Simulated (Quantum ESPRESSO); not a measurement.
# HgS (F-43m) in Quantum ESPRESSO: a series of runs, part 2 of 2

Quantum ESPRESSO 7.5. The steps go on from the part before.

### Step 3. Single point, PBE

The input, scf.in:

```
&CONTROL
  calculation = 'scf'
  prefix = 'pwscf'
  outdir = './tmp'
  pseudo_dir = './pseudo'
/
&SYSTEM
  ibrav = 0
  nat = 2
  ntyp = 2
  ecutwfc = 66
  nbnd = 20
  occupations = 'smearing'
  smearing = 'fd'
  degauss = 0.00367493
  force_symmorphic = .true.
/
&ELECTRONS
  conv_thr = 4d-10
  electron_maxstep = 120
  mixing_beta = 0.5
/
ATOMIC_SPECIES
Hg   200.5920 Hg.upf
S     32.0600 S.upf
CELL_PARAMETERS angstrom
   0.0000000000    2.9258500000    2.9258500000
   2.9258500000    0.0000000000    2.9258500000
   2.9258500000    2.9258500000    0.0000000000
ATOMIC_POSITIONS crystal
Hg     0.0000000000    0.0000000000    0.0000000000
S      0.7500000000    0.7500000000    0.7500000000
K_POINTS automatic
12 12 12 0 0 0
```

The input, nscf.in:

```
&CONTROL
  calculation = 'nscf'
  prefix = 'pwscf'
  outdir = './tmp'
  pseudo_dir = './pseudo'
/
&SYSTEM
  ibrav = 0
  nat = 2
  ntyp = 2
  ecutwfc = 66
  nbnd = 43
  occupations = 'smearing'
  smearing = 'fd'
  degauss = 0.00367493
  force_symmorphic = .true.
/
&ELECTRONS
  conv_thr = 1d-08
  diago_full_acc = .true.
  diago_thr_init = 1d-06
/
ATOMIC_SPECIES
Hg   200.5920 Hg.upf
S     32.0600 S.upf
CELL_PARAMETERS angstrom
   0.0000000000    2.9258500000    2.9258500000
   2.9258500000    0.0000000000    2.9258500000
   2.9258500000    2.9258500000    0.0000000000
ATOMIC_POSITIONS crystal
Hg     0.0000000000    0.0000000000    0.0000000000
S      0.7500000000    0.7500000000    0.7500000000
K_POINTS automatic
12 12 12 0 0 0
```

Potentials or basis: PseudoDojo 0.4.1 SR PBE standard.

Launch:

```sh
$ OMP_NUM_THREADS=1 pw.x -in scf.in > scf.out
$ OMP_NUM_THREADS=1 pw.x -in nscf.in > nscf.out
```

scf.out:

```text
This program is part of the open-source Quantum ESPRESSO suite
     for quantum simulation of materials; please cite
[... 9 lines left out ...]
     --------------------
     sticks:   dense  smooth     PW     G-vecs:    dense   smooth      PW
     Sum        1111    1111    337                24357    24357    3943

     Using Slab Decomposition

     bravais-lattice index     =            0
     lattice parameter (alat)  =       7.8193  a.u.
     unit-cell volume          =     338.0514 (a.u.)^3
     number of atoms/cell      =            2
     number of atomic types    =            2
     number of electrons       =        26.00
     number of Kohn-Sham states=           20
     kinetic-energy cutoff     =      66.0000  Ry
     charge density cutoff     =     264.0000  Ry
     scf convergence threshold =      4.0E-10
     mixing beta               =       0.5000
     number of iterations used =            8  plain     mixing
     Exchange-correlation= PBE
                           (   1   4   3   4   0   0   0)

     celldm(1)=   7.819265  celldm(2)=   0.000000  celldm(3)=   0.000000
     celldm(4)=   0.000000  celldm(5)=   0.000000  celldm(6)=   0.000000

     crystal axes: (cart. coord. in units of alat)
               a(1) = (   0.000000   0.707107   0.707107 )
               a(2) = (   0.707107   0.000000   0.707107 )
               a(3) = (   0.707107   0.707107   0.000000 )

     reciprocal axes: (cart. coord. in units 2 pi/alat)
               b(1) = ( -0.707107  0.707107  0.707107 )
               b(2) = (  0.707107 -0.707107  0.707107 )
               b(3) = (  0.707107  0.707107 -0.707107 )

     PseudoPot. # 1 for Hg read from file:
     Hg.upf
     Pseudo is Norm-conserving + core correction, Zval = 20.0
     Generated using ONCVPSP code by D. R. Hamann
     Using radial grid of 1262 points,  7 beta functions with:
                l(1) =   0
[... 111 lines left out ...]
     Starting wfcs are   14 randomized atomic wfcs +    6 random wfcs

     Self-consistent Calculation

     iteration #  1     ecut=    66.00 Ry     beta= 0.50
     Davidson diagonalization with overlap
     ethr =  1.00E-02,  avg # of iterations =  5.5

     Threshold (ethr) on eigenvalues was too large:
     Diagonalizing with lowered threshold

     Davidson diagonalization with overlap
     ethr =  4.07E-04,  avg # of iterations =  2.7

     total energy              =    -355.29909878 Ry
     estimated scf accuracy    <       0.10570728 Ry
[... 43 lines left out ...]
     iteration #  8     ecut=    66.00 Ry     beta= 0.50
     Davidson diagonalization with overlap
     ethr =  1.13E-11,  avg # of iterations =  2.1

     End of self-consistent calculation

          k = 0.0000 0.0000 0.0000 (  3119 PWs)   bands (ev):

  -106.0864 -54.4281 -54.4281 -54.4281  -4.9434   1.2481   1.2481   1.2481
     2.1620   2.1620   7.8886   8.3400   8.3400   8.3400  14.3438  14.3438
    14.3438  18.3062  19.7953  19.7954
[... 369 lines left out ...]
  -106.0864 -54.4288 -54.4286 -54.4284  -4.2300   1.5202   1.7514   1.9760
     2.2124   2.8225   3.2364   5.4806   6.3420  11.8140  13.1382  16.0200
    16.6669  18.0169  20.1015  21.6137

          k =-0.7071 0.1179-0.0000 (  3062 PWs)   bands (ev):

  -106.0864 -54.4289 -54.4285 -54.4285  -4.2168   1.4279   1.8368   1.8920
     2.2969   2.6834   3.4056   5.8831   6.0093  11.7064  12.0925  16.6950
    17.5483  18.6803  20.1722  21.1252

          k =-0.2357-0.4714 0.7071 (  3057 PWs)   bands (ev):
[... 43 lines left out ...]
  -106.0864 -54.4288 -54.4287 -54.4285  -4.2180   1.5880   1.7387   2.0322
     2.1013   2.9394   3.1854   5.5186   6.0173  12.1581  13.6448  15.0967
    16.2185  18.9569  20.9287  20.9682

     the Fermi energy is     8.4479 ev

!    total energy              =    -355.33201694 Ry
     estimated scf accuracy    <          1.3E-10 Ry
     smearing contrib. (-TS)   =      -0.00001917 Ry
     internal energy E=F+TS    =    -355.33199776 Ry

     The total energy is F=E-TS. E is the sum of the following terms:
     one-electron contribution =    -201.49051962 Ry
     hartree contribution      =     105.91702341 Ry
     xc contribution           =     -61.58137859 Ry
     ewald contribution        =    -198.17712296 Ry

     convergence has been achieved in   8 iterations

=------------------------------------------------------------------------------=
   JOB DONE.
=------------------------------------------------------------------------------=
```

It took 2.8 min on 1 thread of AMD EPYC 7R43 (Zen 3), shared host; peak memory 0.13 GiB.

Results:

```yaml
Band_gap_on_the_k_mesh_mean-field_level: none (metal or under the smearing width)
```

Spin-orbit coupling is left out, which matters for the levels of Hg.
